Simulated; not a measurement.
**ZrPt in the CsCl-type structure**

**What was measured.** A cell as deposited of cubic ZrPt (space group Pm-3m), temperature not stated, from the Crystallography Open Database (1964), has a = 3.310 Å and 18.13 Å³/atom.

Computed with an electronic-structure code (plane waves, PAW, 500 eV cutoff): r²SCAN, scalar-relativistic, no spin polarisation, 10×10×10 k-mesh, Gaussian smearing of 0.05 eV. The datasets are the program's generated set soft_2.

```cif
data_structure
_symmetry_space_group_name_H-M 'P 1'
_symmetry_Int_Tables_number 1
_cell_length_a 3.3411
_cell_length_b 3.3411
_cell_length_c 3.3411
_cell_angle_alpha 90.000
_cell_angle_beta 90.000
_cell_angle_gamma 90.000
_cell_volume 37.30
loop_
_atom_site_label
_atom_site_type_symbol
_atom_site_fract_x
_atom_site_fract_y
_atom_site_fract_z
_atom_site_occupancy
Zr1 Zr 0.00000 0.00000 0.00000 1
Pt1 Pt 0.50000 0.50000 0.50000 1
```

The start was a prototype's sites filled with these elements; the Crystallography Open Database holds the compound in this structure.

The cell above was scaled in volume, its shape and atoms being fixed by the lattice's symmetry. Energies are counted from the cell above.

The cell is relaxed to zero pressure at this level.

```tsv
V (Å³/atom)	ΔE (meV/atom)	P from the stress (GPa)
17.902	17.85	8.04
18.275	4.20	3.79
18.648	0.00	0.00
19.021	4.16	-3.38
19.394	15.71	-6.41
19.954	45.26	-10.40
```

Question: Do the energies and the pressures agree? Compare −ΔE/ΔV between neighbouring points (1 meV/Å³ = 0.1602 GPa) with the mean of their pressures.

Answer: 
```
interval (Å³/atom)  −ΔE/ΔV (GPa)  mean P (GPa)
    17.90 to 18.28           5.9           5.9
    18.28 to 18.65           1.8           1.9
    18.65 to 19.02          -1.8          -1.7
    19.02 to 19.39          -5.0          -4.9
    19.39 to 19.95          -8.5          -8.4
```
They differ by 0.10 GPa at most.

Question: What do the two routes give for V0, B0 and B0′?

Answer: A third-order Birch–Murnaghan fit of the energies: V0 = 18.64 Å³/atom, B0 = 180 GPa, B0′ = 4.9. A polynomial of P in ln V, with B = −dP/d ln V at P = 0: V0 = 18.65 Å³/atom, B0 = 179 GPa, B0′ = 4.7.

B0·V0 = 179.8 GPa × 18.64 Å³ = 20.92 eV/atom sets the scale: near the minimum ΔE ≈ ½ B0 V0 x², with x = V/V0 − 1, and a pressure of 1.8 GPa squeezes the volume by about 1 %. At the ends of the curve: x = −4.0 % predicts 16.5 meV/atom and the run gives 17.9; x = +7.0 % predicts 51.8 meV/atom and the run gives 45.3. The curve is steeper than the parabola on the compressed side and flatter on the expanded side: the bulk modulus rises with pressure.

**Against experiment.** r²SCAN gives 3.341 Å and 18.65 Å³/atom, +2.8 % in volume (+0.9 % in length) from the database's cell. The static lattice lacks zero-point motion and thermal expansion, roughly 0.4 to 0.9 % in volume at 300 K (room temperature assumed) by Grüneisen's rule, γ·3k_BT/(B0·V0) with γ of 1 to 2.5, so this level's own overestimate is larger than the figure, nearer 3.2 to 3.8 %. Spin–orbit coupling, left out, also moves the volume of such heavy elements' compounds.

Spin–orbit coupling, which matters for such heavy elements, is left out. The run is a metal.

Time and hardware: 6 of the runs behind this (r2SCAN single point; inputs of 2 atoms) needed 3.4 to 15 s of wall time each (median 4.1 s), on 2 threads of Arm Neoverse V1. Launch command: `dft run input.yaml --threads 2 --pin off --max-ram 2662MiB --backend cpu --events-out ev --progress --plain --runs-dir out`. The hosts were shared, and the program was a development build.
